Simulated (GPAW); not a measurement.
Write an ASE script for GPAW 26.7.0 that does the following.

| Item | Value |
| --- | --- |
| Task | equation of state |
| Functional | LDA |
| Potentials or basis | the program's PAW data sets (release 1.2.1) made for this functional |
| Cutoff | 800 eV |
| Basis | pw |
| k mesh | 5 × 5 × 5 |
| Occupations | fermi-dirac, width 0.05 eV |
| Spin | no spin polarisation |
| Maxiter | 150 |
| Eos scales | [0.94, 0.96, 0.98, 1.0, 1.02, 1.04, 1.06] |

The structure of Cu2O (Cuprite) lies in Cu2O.xyz:

```xyz
6
Lattice="4.2600000000 0.0000000000 0.0000000000 0.0000000000 4.2600000000 0.0000000000 0.0000000000 0.0000000000 4.2600000000" Properties=species:S:1:pos:R:3 pbc="T T T"
Cu     3.1950000000      1.0650000000      3.1950000000
Cu     3.1950000000      3.1950000000      1.0650000000
Cu     1.0650000000      3.1950000000      3.1950000000
Cu     1.0650000000      1.0650000000      1.0650000000
O      2.1300000000      2.1300000000      2.1300000000
O      0.0000000000      0.0000000000      0.0000000000
```

These files were run (other wordings do the same):

run.py

```python
from ase.eos import EquationOfState
from ase.io import Trajectory, read
from ase.units import GPa
from gpaw import GPAW, PW

atoms = read('Cu2O.xyz')

traj = Trajectory('eos.traj', 'w')
volumes, energies = [], []
for x in [0.94, 0.96, 0.98, 1.0, 1.02, 1.04, 1.06]:
    a = atoms.copy()
    a.set_cell(atoms.cell * x**(1 / 3), scale_atoms=True)
    calc = GPAW(mode=PW(800),
                xc='LDA',
                kpts={'size': (5, 5, 5), 'gamma': True},
                occupations={'name': 'fermi-dirac', 'width': 0.05},
                nbands=51,
                convergence={'density': 1e-05, 'energy': 1e-05},
                maxiter=150,
                txt=f'eos-{x:.2f}.txt')
    a.calc = calc
    energies.append(a.get_potential_energy(force_consistent=True))
    volumes.append(a.get_volume())
    p = -a.get_stress()[:3].mean() / GPa
    calc.write(f'eos-{x:.2f}.gpw')
    traj.write(a)
    print(f'{x:.2f} {volumes[-1]:10.4f} A^3 {energies[-1]:14.6f} eV {p:9.3f} GPa', flush=True)

v0, e0, B = EquationOfState(volumes, energies, eos='birchmurnaghan').fit()
print(f'V0 = {v0:.4f} A^3, E0 = {e0:.6f} eV, B0 = {B / GPa:.2f} GPa')
```

Potentials or basis: the program's PAW data sets (release 1.2.1) made for this functional, pw.

Command:

```console
$ OMP_NUM_THREADS=1 python run.py
```

It gave:

```
Equilibrium volume                      : 12.28 Å³/atom
Bulk modulus                            : 145 GPa
Pressure derivative of the bulk modulus : 4.7
```

Caveat: with these Cu and Au data sets, volumes or pressures lay over 1.5 % or 2 GPa off other programs in two to four cells of ten; the run has no spin polarisation.

Run time: 2.5 min on 1 thread of Intel(R) Xeon(R) 6975P-C (Granite Rapids), with other jobs on the host, peak memory 0.36 GiB.
